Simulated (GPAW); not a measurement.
Runs of GPAW 26.7.0 on MoS2. The cell holds a slab with vacuum, 3 atoms: a = 3.184 Å, b = 3.184 Å, c = 17.335 Å, α = 90.00°, β = 90.00°, γ = 120.00°. 

| task | level | potentials or basis | U | cell | k mesh | band path | band points | optimizer | fmax | max steps | gap on the mesh (eV) | relaxed volume (Å³/atom) | largest force (eV/Å) |
| --- | --- | --- | --- | --- | --- | --- | --- | --- | --- | --- | --- | --- | --- |
| band structure | PBEsol | PAW data sets generated in the run's folder for this functional, pw | - | as given | 8 × 8 × 2 | GMKGALHA,LM,KH | 80 | - | - | - | 1.76 | - | 0.15 |
| relaxation of cell and atoms | PBEsol+D3 | PAW data sets generated in the run's folder for this functional, pw | - | relaxed | 7 × 7 × 2 | - | - | BFGS | 0.02 eV/Å | 60 | 2.13 | 48.99 | 0.01 |
| band structure | PBEsol+U | PAW data sets generated in the run's folder for this functional, pw | Mo d U = 6 eV | as given | 8 × 8 × 2 | GMKGALHA,LM,KH | 80 | - | - | - | - | - | 0.02 |
| relaxation of cell and atoms | PBEsol | PAW data sets generated in the run's folder for this functional, pw | - | relaxed | 7 × 7 × 2 | - | - | BFGS | 0.02 eV/Å | 60 | (b) | (a) | 0.01 |

Alike in all rows: no spin polarisation; cutoff (eV) 600; smearing fermi-dirac 0.05 eV.

Question: Fill in the values left out.

Answer: (a) 49.36; (b) 2.10.

Caveats: the real-space grid changes only in steps as the cell moves (some runs).

A k mesh can miss the band edges, and the runs leave out spin-orbit coupling on Mo.

Not every run made on this cell is shown here.

Wall-clock times with 3 atoms in the input: PBEsol+D3 cell relaxation, 1.9 min; PBEsol cell relaxation, 3 min; PBEsol band structure, 6.4 min; PBEsol+U band structure, 9.1 min. They ran on one thread of various Arm Neoverse and Intel Xeon processors. Each time covers all that its run computed. The hosts were shared with other jobs.
